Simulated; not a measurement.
Crystal: NiI2.

```
I Ni
1.0
     1.94600    1.12352    6.54467
    -1.94600    1.12352    6.54467
     0.00000   -2.24705    6.54467
I Ni
2 1
Direct
  0.75000 0.75000 0.75000
  0.25000 0.25000 0.25000
  0.00000 0.00000 0.00000
```

Program: an electronic-structure code. Alike in all runs: potentials or basis built-in PAW; spin collinear, ferromagnetic start; cell as given.

Task: Order these runs on this cell by their pressure, lowest first.
A. level r2SCAN50; k mesh 4 × 4 × 4; cutoff (eV) 500; smearing fermi-dirac 0.05 eV; points for each segment of the path 4; mesh quality coarse
B. level PBE; k mesh 8 × 8 × 8; cutoff (eV) 420; smearing gaussian 0.015 eV; mesh quality not flagged
C. level PBEsol; k mesh 8 × 8 × 8; cutoff (eV) 420; smearing fermi-dirac 0.05 eV; points for each segment of the path 14; mesh quality not flagged

Result: C (-3.5 GPa), B (-0.2 GPa), A (1.8 GPa).

Caveats: some runs use coarse meshes; the PAW data sets come from PBE, with cores solved anew for the run's functional, which leaves a small shift of forces and pressure (some runs); the magnetic or orbital state may not be the lowest (some runs); the thresholds are loose for stress (some runs).

Wall time of the runs with 3 atoms in the input: PBE single point, 31 s; PBEsol band structure, 56 s; r2SCAN50 band structure, 38 min. They ran on 2 threads of Intel Xeon at 2.5 GHz (Skylake/Cascade Lake). Each time covers all that its run computed. The hosts were shared, so the times are rough. The program was a development build.
